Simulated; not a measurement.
All cells below were computed with PBEsol (plane-wave PAW, no spin polarisation, atoms fixed as given).

Task: Rank them by pressure, from most stretched to most compressed.
A.
CaH2O2 (420 eV, 8×8×5 mesh on the cell that ran, as a rule the primitive one, fermi-dirac 0.0134 eV)
Space group P-3m1 (No. 164). a = 3.544 Å, b = 3.544 Å, c = 4.816 Å, α = 90.00°, β = 90.00°, γ = 120.00°
| atom | site | symmetry | x | y | z |
| --- | --- | --- | --- | --- | --- |
| Ca | 1a | -3m. | 0.0000 | 0.0000 | 0.0000 |
| O | 2d | 3m. | 0.3333 | 0.6667 | 0.2330 |
| H | 2d | 3m. | 0.3333 | 0.6667 | 0.4370 |
B.
LuBRh3 (420 eV, 8×8×8 mesh on the cell that ran, as a rule the primitive one, cold 0.2485 eV)
```cif
data_structure
_symmetry_space_group_name_H-M 'Pm-3m'
_symmetry_Int_Tables_number 221
_cell_length_a 4.1926
_cell_length_b 4.1926
_cell_length_c 4.1926
_cell_angle_alpha 90.000
_cell_angle_beta 90.000
_cell_angle_gamma 90.000
_cell_volume 73.70
loop_
_atom_site_label
_atom_site_type_symbol
_atom_site_symmetry_multiplicity
_atom_site_Wyckoff_symbol
_atom_site_fract_x
_atom_site_fract_y
_atom_site_fract_z
_atom_site_occupancy
Lu1 Lu 1 a 0.00000 0.00000 0.00000 1
B1 B 1 b 0.50000 0.50000 0.50000 1
Rh1 Rh 3 c 0.00000 0.50000 0.50000 1
```
C.
BaAgSb (420 eV, 8×8×4 mesh on the cell that ran, as a rule the primitive one, fermi-dirac 0.1 eV)
Space group P6_3/mmc (No. 194). a = 4.775 Å, b = 4.775 Å, c = 9.354 Å, α = 90.00°, β = 90.00°, γ = 120.00°
```csv
atom,site,symmetry,x,y,z
Ag,2a,-3m.,0.0000,0.0000,0.0000
Ba,2c,-6m2,0.3333,0.6667,0.2500
Sb,2d,-6m2,0.3333,0.6667,0.7500
```

Result: B (-9.7 GPa), A (0.5 GPa), C (11.9 GPa).

Origins: LuBRh3, a known structure type with other elements, at an estimated volume; CaH2O2, a database entry at a rescaled volume; BaAgSb, a known structure type with other elements, at an estimated volume. Caveats for one or more cells: many states at the Fermi level without spin polarisation, so a magnetic state may lie lower; wide smearing.

Cost: 3 timed runs behind this (inputs of 5 to 6 atoms) took 46 s to 1.9 min of wall time each, on one thread (processor not recorded). The program was a development build.
